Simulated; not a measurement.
## YN: the effect of functional

YN:

```
Y N
1.0
     0.00000    2.64799    2.64799
     2.64799    0.00000    2.64799
     2.64799    2.64799    0.00000
Y N
1 1
Direct
  0.00000 0.00000 0.00000
  0.25000 0.25000 0.25000
```

The cell comes from a database or a generator and needn't be the stable form of this composition.

Alike in all runs:

```yaml
Program: an electronic-structure code
Task: band structure
Potentials_or_basis: all-electron LAPW, scalar-relativistic
Cutoff: 274 eV (chosen from the basis error)
Basis_error_allowed: 0.001 eV/atom
k_mesh: 9 × 9 × 9
Occupations: fermi-dirac, width 0.05 eV
Spin: no spin polarisation
```

Problem. One run gave: gap on the mesh 2.54 eV; pressure -1.9 GPa. Which functional did it use?
A. PBE
B. PBEsol
C. LDA
D. r2SCAN

Solution. D.

| functional | gap on the mesh (eV) | pressure (GPa) |
| --- | --- | --- |
| PBE | 2.10 | -1.1 |
| LDA | 2.02 | -7.1 |
| PBEsol | 2.00 | -4.4 |
| r2SCAN | 2.54 | -1.9 |

A k mesh can miss the band edges.

Timing: 4 timed runs behind this (inputs of 2 atoms) took 9.1 to 11 s of wall time each, on one thread of Intel Xeon 6975P-C (Granite Rapids). The hosts were shared with other jobs. The program was a development build.
